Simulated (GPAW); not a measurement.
Runs of GPAW 26.7.0 on GeSe. Symmetry: Pnma, No. 62, orthorhombic system. The conventional cell has a = 10.790 Å, b = 3.820 Å, c = 4.380 Å, α = 90.00°, β = 90.00°, γ = 90.00°. Around Se (site symmetry m) lie 3 Ge at 2.54 to 2.58 Å. Ge (site symmetry m) is surrounded by 3 Se at 2.54 to 2.58 Å. 

```csv
task,level,potentials or basis,spin,k mesh,maxiter,band path,band points,spin axis theta (degrees),spin axis phi (degrees),other keys,mesh quality,gap on the mesh (eV),pressure (GPa),largest force (eV/Å)
band structure,r2SCAN,"GPAW PAW data sets (gpaw-data 1.2.1), pw","SOC, no magnetisation",2 × 4 × 4,150,"GXSYGZURTZ,YT,UX,SR",60,90,0,-,coarse,(b),1.7,0.22
band structure,vdW-DF,"GPAW PAW data sets (gpaw-data 1.2.1), pw","SOC, no magnetisation",2 × 4 × 4,150,"GXSYGZURTZ,YT,UX,SR",80,54.7,45,-,coarse,0.80,-,(a)
band structure,rSCAN,"GPAW PAW data sets (gpaw-data 1.2.1), pw","SOC, no magnetisation",2 × 4 × 4,150,"GXSYGZURTZ,YT,UX,SR",60,0,0,-,coarse,(c),1.7,0.22
band structure,LDA,"the program's PAW data sets (release 1.2.1) made for this functional, pw","SOC, no magnetisation",2 × 4 × 4,150,"GXSYGZURTZ,YT,UX,SR",100,90,45,-,coarse,0.64,-1.7,0.17
single point,PBE,"GPAW PAW data sets (gpaw-data 1.2.1), pw",off,2 × 5 × 5,80,-,-,-,-,"several, not listed",not flagged,(d),3.2,0.23
band structure,SCAN,"GPAW PAW data sets (gpaw-data 1.2.1), pw","SOC, no magnetisation",2 × 4 × 4,150,"GXSYGZURTZ,YT,UX,SR",60,54.7,45,-,coarse,0.84,1.5,0.20
band structure,PBE,"GPAW PAW data sets (gpaw-data 1.2.1), pw","SOC, no magnetisation",2 × 4 × 4,150,"GXSYGZURTZ,YT,UX,SR",80,54.7,45,-,coarse,0.70,3.1,0.25
```

Alike in all rows: cell as given; cutoff (eV) 600; smearing fermi-dirac 0.05 eV.

Q: Estimate the missing entries.

A: (a) 0.38; (b) 0.91; (c) 0.90; (d) 0.72.

Caveats: spin-orbit coupling was added after a scalar SCF, so levels and gaps hold it while energy, forces, pressure and moments don't (some runs); this program's spin-orbit splittings come out too wide for heavy elements (some runs); the PAW data sets were made with another functional, which shifts forces and pressure a little (some runs); the mesh misses the band edges, which the band path finds closer together (some runs); an odd mesh through Γ misses points on the zone boundary, where band edges often lie (some runs).

A k mesh can miss the band edges, and rows without SOC leave out spin-orbit coupling on Ge, Se.

Wall times with 8 atoms in the input: PBE single point, 1.9 min; PBE band structure, 4.5 min; LDA band structure, 5.8 min; vdW-DF band structure, 6.7 min; rSCAN band structure, 10 min; r2SCAN band structure, 12 min; SCAN band structure, 15 min. They ran on one thread of various AMD EPYC and Arm Neoverse processors. This isn't a like-for-like benchmark. The hosts were shared with other jobs, which can slow a run.
